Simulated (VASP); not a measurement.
Crystal: CuO (Tenorite).

```
Cu O
1.0
     2.34465   -1.71340    0.00000
     2.34465    1.71340    0.00000
    -0.86055    0.00000    5.05944
Cu O
2 2
Direct
  0.49680 0.00320 0.50000
  0.00320 0.49680 0.00000
  0.40560 0.57140 0.75370
  0.57140 0.40560 0.25370
```

```yaml
Program: VASP 6.6.1
Task: relaxation of cell and atoms
Functional: PBE
Potentials_or_basis: VASP PAW PBE potentials, release 64 (Cu_pv, O)
Cutoff: 600 eV
k_mesh: 10 × 10 × 5
Occupations: fermi-dirac, width 0.05 eV
Spin: no spin polarisation
```

At the start: pressure 5.0 GPa; volume 10.16 Å³/atom.

Task: Where does the relaxation end?

Result: Over 38 steps the energy falls by 49.1 meV/atom and the volume is 11.12 Å³/atom (+9.4 %); space group C2/c (No. 15, to 0.05 Å).

The path:
| step | energy change (eV) | largest force (eV/Å) | pressure (GPa) | volume (Å³) |
| --- | --- | --- | --- | --- |
| 1 | 0.0000 | 0.7771 | 4.98 | 40.65 |
| 2 | -0.0600 | 0.3101 | -3.05 | 42.54 |
| 3 | -0.0646 | 0.2965 | -1.58 | 42.11 |
| 4 | -0.0799 | 0.2127 | 0.62 | 41.76 |
| 5 | -0.0817 | 0.2160 | 1.85 | 41.59 |
| 6 | -0.0951 | 0.1796 | 1.56 | 41.90 |
| 7 | -0.1230 | 0.0748 | 0.63 | 42.78 |
| 8 | -0.1200 | 0.2573 | -0.59 | 44.47 |
| 9 | -0.1312 | 0.1181 | 0.06 | 43.56 |
| 10 | -0.1506 | 0.0404 | -0.79 | 43.99 |
| 11 | -0.1716 | 0.1332 | -2.23 | 44.77 |
| 12 | -0.1739 | 0.1809 | -2.73 | 45.02 |
| 13 | -0.1892 | 0.1326 | 0.01 | 44.33 |
| 14 | -0.1898 | 0.1256 | 0.71 | 44.16 |
| 15 | -0.1925 | 0.0853 | 0.20 | 44.29 |
| 16 | -0.1928 | 0.0910 | 0.01 | 44.34 |
| 17 | -0.1938 | 0.0397 | -0.11 | 44.39 |
| 18 | -0.1939 | 0.0236 | -0.12 | 44.41 |
| 19 | -0.1940 | 0.0229 | -0.15 | 44.42 |
| 20 | -0.1944 | 0.0212 | 0.11 | 44.36 |
| 21 | -0.1946 | 0.0247 | 0.49 | 44.29 |
| 22 | -0.1949 | 0.0206 | 0.44 | 44.32 |
| 23 | -0.1954 | 0.0164 | 0.20 | 44.41 |
| 24 | -0.1956 | 0.0429 | -0.28 | 44.60 |
| 25 | -0.1957 | 0.0306 | -0.12 | 44.53 |
| 26 | -0.1959 | 0.0205 | -0.08 | 44.52 |
| 27 | -0.1961 | 0.0162 | -0.11 | 44.52 |
| 28 | -0.1961 | 0.0406 | -0.10 | 44.50 |
| 29 | -0.1962 | 0.0271 | -0.11 | 44.51 |
| 30 | -0.1963 | 0.0101 | 0.04 | 44.46 |
| 31 | -0.1963 | 0.0057 | 0.15 | 44.43 |
| 32 | -0.1963 | 0.0071 | 0.11 | 44.44 |
| 33 | -0.1963 | 0.0065 | -0.06 | 44.48 |
| 34 | -0.1963 | 0.0053 | 0.00 | 44.47 |
| 35 | -0.1963 | 0.0056 | -0.07 | 44.47 |
| 36 | -0.1963 | 0.0053 | 0.01 | 44.47 |
| 37 | -0.1963 | 0.0054 | 0.00 | 44.47 |
| 38 | -0.1963 | 0.0014 | 0.00 | 44.48 |

Final structure:
```
Cu O
1.0
     2.13406   -2.01808    0.14260
     2.13406    2.01808    0.14260
    -0.47388    0.00000    5.13181
Cu O
2 2
Direct
  0.49431 0.99423 0.50185
  0.99423 0.49431 0.00185
  0.48716 0.50131 0.75185
  0.50131 0.48716 0.25185
```

Caveat: the run has no spin polarisation.

The PBE cell relaxation behind this (4 atoms in its input) took 21 min of wall time on one MPI rank of Intel Xeon 6975P-C (Granite Rapids). The command was `mpirun -np 1 vasp_std > vasp.out`. The host was shared with other jobs.
